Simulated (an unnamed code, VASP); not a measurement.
Two plane-wave programs on ZrB

```
Zr B
1.0
     2.45205    2.45205    0.00000
    -2.45205    2.45205    0.00000
     0.00000    0.00000    5.19835
Zr B
2 2
Direct
  0.00000 0.00000 0.00000
  0.50000 0.50000 0.50000
  0.50000 0.50000 0.00000
  0.00000 0.00000 0.50000
```

Change from the starting cell: strain along c alone, the other axes held, atoms relaxed: +6.0 %.

Alike in both runs: task single point; functional PBE; k mesh 12 × 12 × 10; occupations gaussian, width 0.1 eV; no spin polarisation.

|  | VASP | unnamed code |
| --- | --- | --- |
| version | VASP 6.6.1 | unnamed code |
| potentials or method | VASP PAW PBE potentials, release 64 (Zr_sv, B) | scalar-relativistic, plane waves, PAW |
| plane-wave cutoff (eV) | 520 | 420 |
| valence electrons in the cell | 30 | 30 |

|  | VASP | unnamed code | unnamed code less VASP |
| --- | --- | --- | --- |
| gap on the k mesh at the Fermi level (eV) | none | none | - |
| pressure (GPa) | -7.4 | -7.5 | -0.07 |
| largest component of the traceless stress (GPa) | 8.79 | 8.76 | -0.036 |

A gap of «none» marks a metal or a gap that the smearing closes. With one functional, cell and mesh, what is left measures potentials, basis and numerics.
